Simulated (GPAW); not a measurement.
The system is DyN.

```
Dy N
1.0
     0.00000    2.45250    2.45250
     2.45250    0.00000    2.45250
     2.45250    2.45250    0.00000
Dy N
1 1
Direct
  0.00000 0.00000 0.00000
  0.50000 0.50000 0.50000
```

* Program: GPAW 26.7.0
* Task: relaxation of cell and atoms
* Functional: LDA
* Potentials or basis: the program's PAW data sets (release 1.2.1) made for this functional
* Cutoff: 800 eV
* Basis: pw
* k mesh: 9 × 9 × 9
* Occupations: fermi-dirac, width 0.05 eV
* Spin: collinear spin, ferromagnetic start
* Starting moments: [5.0, 0.0] μB

At the start: pressure -12.4 GPa; volume 14.75 Å³/atom.

**Question.** How do energy, volume and symmetry change on relaxing?

**Answer.** Over 4 steps the energy falls by 50.5 meV/atom and the volume is 13.52 Å³/atom (-8.3 %); space group Fm-3m (No. 225, to 0.05 Å); moment 5.02 μB per cell.

Step by step:
```csv
step,energy change (eV),largest force (eV/Å),pressure (GPa),volume (Å³)
1,0.0000,0.0000,-12.36,29.50
2,-0.0351,0.0000,-10.30,29.00
3,-0.0808,0.0000,-6.06,28.12
4,-0.1009,0.0000,0.21,27.04
```

Final structure:
```
Dy N
1.0
     0.00000    2.38228    2.38228
     2.38228    0.00000    2.38228
     2.38228    2.38228    0.00000
Dy N
1 1
Direct
  0.00000 0.00000 0.00000
  0.50000 0.50000 0.50000
```

Caveat: one-centre terms of the f shell are cut off; the magnetic or orbital state may not be the lowest; each step starts from the last one's moments, so a moment once lost doesn't come back; the real-space grid changes only in steps as the cell moves; without U or exact exchange the f levels are misplaced, which can close gaps and shift moments and volumes.

Time and hardware: the LDA cell relaxation behind this (2 atoms in its input) took 4 min of wall time on one thread of Arm Neoverse V2. The host was shared, so the time is rough.
